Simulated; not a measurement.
## Two runs on MgTl

The cell is COD entry 1523145, as deposited and not checked against the literature; nothing was relaxed. It is an old determination, and later ones may differ.

First run: DFT, PBE, all-electron LAPW, Dirac equation with spin-orbit coupling.

Command: `dft run input.yaml --threads 1 --pin off --max-ram 2048MiB --backend cpu --events-out ev --progress --plain --runs-dir out` The run took 100 s on 1 thread of Arm Neoverse V1 (shared host), peak memory 0.51 GiB.

```yaml
crystal:
  lattice:
    - [3.635, 0.0, 0.0]
    - [0.0, 3.635, 0.0]
    - [0.0, 0.0, 3.635]
  atoms:
    - { symbol: Mg, position: [0.0, 0.0, 0.0] }
    - { symbol: Tl, position: [0.5, 0.5, 0.5] }
kpoints:
  mp_grid: { grid: [9, 9, 9] }
  band_path:
    path:
      - [0.0, 0.0, 0.0]
      - [0.0, 0.5, 0.0]
      - [0.5, 0.5, 0.0]
      - [0.0, 0.0, 0.0]
      - [0.5, 0.5, 0.5]
      - [0.0, 0.5, 0.0]
      - [0.5, 0.5, 0.5]
      - [0.5, 0.5, 0.0]
    npoints: 5
scf:
  occupations: { method: fermi_dirac, width: 0.05 }
hamiltonian:
  xc: pbe
  pseudopotentials: { kind: all_electron, lapw: { basis_error: 0.0005 } }
output:
  forces: true
  stress: true
  eigenvalues: true
magnetization:
  noncollinear: true
  spin_orbit: true
```

Result: converged; pressure 0.87 GPa; 10 SCF iterations.

The input is then changed:

```diff
@@ -8,5 +8,5 @@
     - { symbol: Tl, position: [0.5, 0.5, 0.5] }
 kpoints:
-  mp_grid: { grid: [9, 9, 9] }
+  mp_grid: { grid: [7, 7, 7] }
   band_path:
     path:
```

(1) Predict the outcome of the changed run.

## Answers

(1) It converged; pressure 0.91 GPa; 10 SCF iterations.
